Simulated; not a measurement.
HfS: single point with PBE

The system is HfS.

```
CELL_PARAMETERS angstrom
3.38520 0.00000 0.00000
-1.69260 2.93167 0.00000
0.00000 0.00000 3.42924
ATOMIC_POSITIONS crystal
Hf 0.00000 0.00000 0.00000
S 0.66667 0.33333 0.50000
```

The cell comes from a database or a generator and needn't be the stable form of this composition.

```json
{"Program": "unnamed code", "Task": "single point", "Functional": "PBE", "Potentials or basis": "all-electron LAPW, scalar-relativistic", "Cutoff": "241 eV (chosen from the basis error)", "Basis error allowed": "0.001 eV/atom", "k mesh": "9 × 9 × 8", "Occupations": "fermi-dirac, width 0.05 eV", "Spin": "no spin polarisation"}
```

```
Pressure               : 2.3 GPa
Band gap on the k mesh : none (metal or under the smearing width)
```

Stress tensor (GPa, compression positive):
```
2.07 0.00 0.00
0.00 2.07 0.00
0.00 0.00 2.81
```

Levels at points of the mesh, in eV from the Fermi level:
```
            k point  band 22  band 23  band 24  band 25  band 26  band 27  band 28  band 29
 (0.00, 0.00, 0.00)    -4.06    -4.06    -3.84    -3.14     1.55     2.55     2.55     2.93
(0.00, 0.00, -0.50)    -8.86    -3.60    -3.60    -0.03    -0.03     2.02     2.02     2.19
```

Run time: 43 s on 1 thread of Intel(R) Xeon(R) Processor @ 2.50GHz (Skylake/Cascade Lake) (shared host), peak memory 0.35 GiB.

The run has no spin-orbit coupling, so splittings on Hf are missing.
